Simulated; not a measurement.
The calculation used DFT PBE, scalar-relativistic, plane waves, PAW. Settings: cutoff 420 eV, Γ-centred meshes no coarser than 0.19 Å⁻¹ for metals and 0.3 Å⁻¹ for insulators (2π included), Gaussian smearing.

Temperature and zero-point effects are left out. The comparison covers the computed candidates alone. No dispersion correction is applied, so the spacing between layers, chains or molecules is poorly fixed, and with it the volume and density (BiBr C2/m). Spin–orbit coupling is left out. No run is spin-polarised.

Order these relaxed structures of BiBr by energy, lowest first, with the energy over the lowest of them.
A.

```
Bi Br
1.0
     7.51157   -2.13565    0.00000
     7.51157    2.13565    0.00000
    -7.49252    0.00000   20.47803
Bi Br
8 8
Direct
  0.07285 0.07285 0.35669
  0.92715 0.92715 0.64331
  0.17578 0.17578 0.99391
  0.82422 0.82422 0.00609
  0.18118 0.18118 0.50507
  0.81882 0.81882 0.49493
  0.21039 0.21039 0.14152
  0.78961 0.78961 0.85848
  0.43317 0.43317 0.89045
  0.56683 0.56683 0.10955
  0.31984 0.31984 0.68036
  0.68016 0.68016 0.31964
  0.45744 0.45744 0.38440
  0.54256 0.54256 0.61560
  0.14563 0.14563 0.81910
  0.85437 0.85437 0.18090
```

B.

```
Bi Br
1.0
    11.45126    0.00000    0.00000
     0.00000    4.43208    0.00000
     0.00000    0.00000    6.22767
Bi Br
4 4
Direct
  0.04711 0.25000 0.15241
  0.95289 0.75000 0.84759
  0.45289 0.75000 0.65241
  0.54711 0.25000 0.34758
  0.84666 0.25000 0.39077
  0.15334 0.75000 0.60923
  0.65334 0.75000 0.89077
  0.34666 0.25000 0.10923
```

A (0 meV/atom), B (107 meV/atom).

Timing: 5 of the runs behind this (PBE cell relaxation; inputs of 4 to 16 atoms) took 11 s to 7.4 min of wall time each (median 47 s), on 1 to 4 threads of various Arm Neoverse and Intel Xeon processors (where recorded). Launch command of the longest: `dft run input.yaml --threads 1 --pin off --max-ram 2560MiB --backend cpu --events-out ev --progress --plain --runs-dir out`. Some hosts were shared with other jobs. The program was a development build.
